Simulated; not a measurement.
# EuZn2P2 under changes of volume

One of the cells (19.771 Å³/atom); the others are scaled copies at fixed shape and fractional positions:

```
Eu Zn P
1.0
     4.06419    0.00000    0.00000
    -2.03209    3.51969    0.00000
     0.00000    0.00000    6.91073
Eu Zn P
1 2 2
Direct
  0.00000 0.00000 0.00000
  0.33333 0.66667 0.63406
  0.66667 0.33333 0.36594
  0.33333 0.66667 0.27023
  0.66667 0.33333 0.72977
```

The cell is a database's computed one.

| Property | Result |
| --- | --- |
| Program | unnamed code |
| Functional | PBEsol |
| Potentials or basis | built-in PAW |
| Cutoff | 420 eV (not typed: the program's choice for these potentials) |
| k mesh | 8 × 8 × 4 |
| Occupations | fermi-dirac, width 0.05 eV |
| Spin | collinear spin, ferromagnetic start |
| Starting moments | [7.0, 0.0, 0.0, 0.0, 0.0] μB |

```csv
volume (Å³/atom),energy over the lowest point (meV/atom),pressure (GPa),largest force (eV/Å)
18.585,1.26,1.4,0.341
18.980,0.00,-0.3,0.268
19.376,2.73,-1.8,0.200
19.771,8.99,-3.2,0.138
20.167,?,?,?
20.562,30.64,-5.5,0.029
20.957,45.33,-6.4,0.019
```

Task: What does the run at 20.167 Å³/atom give?

Result: Energy over the lowest point 18.41 meV/atom; pressure -4.4 GPa; largest force 0.081 eV/Å.

Worked out: A Birch-Murnaghan fit of order 3 (a polynomial in V^(-2/3)) to the other rows has its minimum at 18.90 Å³/atom with B0 = V·E''(V) = 79 GPa and B' = 4.6 at fixed shape and positions, which overstates the stiffness. It gives 18.43 meV/atom at 20.167 Å³/atom, against the run's 18.41, and -dE/dV = -4.4 GPa, against -4.4.

Energies are extrapolated to zero smearing.

Caveats: a cell with one magnetic atom can't hold antiferromagnetic order, which such compounds often take; without U or exact exchange the f levels are misplaced, which can close gaps and shift moments and volumes; the PAW data sets come from PBE, with cores solved anew for the run's functional, which leaves a small shift of forces and pressure.

Timing: 7 timed runs behind this (PBEsol single point; inputs of 5 atoms) needed 14 to 17 s of wall time each (median 15 s), on one thread of Intel Xeon at 2.3 GHz. Launch command: `dft run input.yaml --threads 1 --pin off --max-ram 3584MiB --backend cpu --events-out ev --progress --plain --runs-dir out`. The hosts were shared, so the times are rough. The program was a development build.
